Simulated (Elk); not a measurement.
## Al2Ru: computed DOS

Space group I4/mmm (No. 139). a = 3.121 Å, b = 3.121 Å, c = 8.444 Å, α = 90.00°, β = 90.00°, γ = 90.00°
| atom | site | symmetry | x | y | z |
| --- | --- | --- | --- | --- | --- |
| Al | 4e | 4mm | 0.5000 | 0.5000 | 0.1592 |
| Ru | 2a | 4/mmm | 0.0000 | 0.0000 | 0.0000 |

The runs use the primitive cell with vectors (-1.560, 1.560, 4.222), (1.560, -1.560, 4.222), (1.560, 1.560, -4.222) Å, to which the k mesh refers.

Structure from Materials Project entry mp-1009834 (possibly hypothetical), not relaxed further.

Computed with DFT, PBE, all-electron APW+lo, Dirac cores, scalar-relativistic bands in Elk 11.2.3 with local patches.

Numerical set-up: a Γ-centred 13×13×13 k mesh, Fermi–Dirac smearing of 0.0544 eV, R·Kmax = 8 on the mean sphere radius, lmax = 10, no spin polarisation; Elk's stock basis has no local orbital for empty d or f shells, so empty levels can lie too high; no run of a second program bears this one out, and levels, gaps and moments can depend on Elk's basis and start.

States per eV and cell, averaged over 0.6 eV, from -9.6 to 5.9 eV, with energies (bin centres) from the Fermi level; empty bins are left out. The partial columns, the largest 4 alone, are parts inside the muffin-tin spheres by angular momentum, or the part between the spheres (interstitial), summed over atoms of an element.

```json
{"E (eV)": "-9.4", "total": "0.36", "Ru d": "0.00", "interstitial": "0.21", "Al p": "0.01", "Al s": "0.10"}
{"E (eV)": "-8.8", "total": "0.45", "Ru d": "0.01", "interstitial": "0.26", "Al p": "0.02", "Al s": "0.12"}
{"E (eV)": "-8.2", "total": "0.52", "Ru d": "0.02", "interstitial": "0.30", "Al p": "0.03", "Al s": "0.13"}
{"E (eV)": "-7.6", "total": "0.68", "Ru d": "0.05", "interstitial": "0.38", "Al p": "0.04", "Al s": "0.15"}
{"E (eV)": "-7.1", "total": "0.83", "Ru d": "0.10", "interstitial": "0.43", "Al p": "0.06", "Al s": "0.17"}
{"E (eV)": "-6.5", "total": "1.03", "Ru d": "0.19", "interstitial": "0.49", "Al p": "0.07", "Al s": "0.20"}
{"E (eV)": "-5.9", "total": "1.14", "Ru d": "0.23", "interstitial": "0.55", "Al p": "0.09", "Al s": "0.20"}
{"E (eV)": "-5.3", "total": "1.09", "Ru d": "0.32", "interstitial": "0.50", "Al p": "0.11", "Al s": "0.11"}
{"E (eV)": "-4.8", "total": "1.23", "Ru d": "0.40", "interstitial": "0.54", "Al p": "0.15", "Al s": "0.05"}
{"E (eV)": "-4.2", "total": "1.78", "Ru d": "0.71", "interstitial": "0.73", "Al p": "0.20", "Al s": "0.03"}
{"E (eV)": "-3.6", "total": "1.94", "Ru d": "1.01", "interstitial": "0.65", "Al p": "0.14", "Al s": "0.03"}
{"E (eV)": "-3.0", "total": "2.49", "Ru d": "1.40", "interstitial": "0.76", "Al p": "0.16", "Al s": "0.04"}
{"E (eV)": "-2.4", "total": "3.98", "Ru d": "2.43", "interstitial": "1.09", "Al p": "0.23", "Al s": "0.03"}
{"E (eV)": "-1.9", "total": "2.76", "Ru d": "1.77", "interstitial": "0.67", "Al p": "0.15", "Al s": "0.02"}
{"E (eV)": "-1.3", "total": "2.29", "Ru d": "1.39", "interstitial": "0.59", "Al p": "0.14", "Al s": "0.04"}
{"E (eV)": "-0.7", "total": "1.04", "Ru d": "0.28", "interstitial": "0.46", "Al p": "0.13", "Al s": "0.06"}
{"E (eV)": "-0.1", "total": "0.33", "Ru d": "0.12", "interstitial": "0.13", "Al p": "0.04", "Al s": "0.01"}
{"E (eV)": "0.5", "total": "1.28", "Ru d": "0.90", "interstitial": "0.24", "Al p": "0.08", "Al s": "0.02"}
{"E (eV)": "1.0", "total": "0.90", "Ru d": "0.55", "interstitial": "0.21", "Al p": "0.08", "Al s": "0.02"}
{"E (eV)": "1.6", "total": "0.64", "Ru d": "0.30", "interstitial": "0.19", "Al p": "0.07", "Al s": "0.04"}
{"E (eV)": "2.2", "total": "0.89", "Ru d": "0.36", "interstitial": "0.29", "Al p": "0.09", "Al s": "0.09"}
{"E (eV)": "2.8", "total": "1.30", "Ru d": "0.41", "interstitial": "0.48", "Al p": "0.13", "Al s": "0.12"}
{"E (eV)": "3.3", "total": "1.89", "Ru d": "0.51", "interstitial": "0.75", "Al p": "0.19", "Al s": "0.16"}
{"E (eV)": "3.9", "total": "1.59", "Ru d": "0.35", "interstitial": "0.68", "Al p": "0.19", "Al s": "0.14"}
{"E (eV)": "4.5", "total": "1.35", "Ru d": "0.24", "interstitial": "0.61", "Al p": "0.18", "Al s": "0.13"}
{"E (eV)": "5.1", "total": "1.30", "Ru d": "0.20", "interstitial": "0.60", "Al p": "0.19", "Al s": "0.11"}
{"E (eV)": "5.7", "total": "1.44", "Ru d": "0.20", "interstitial": "0.66", "Al p": "0.22", "Al s": "0.11"}
```

(1) Which of the resolved shells contributes most within 0.3 eV of the Fermi level?

(2) Where is the centre of the filled Ru d states between -15 eV and the top of the filled states?

## Answers

(1) Ru d, with 63 % of all states there; Al p follows with 7 %.

(2) -2.86 eV from the Fermi level.

Run time: the Elk run behind this (3 atoms in its input) took 3.6 min of wall time on one thread (processor not recorded).
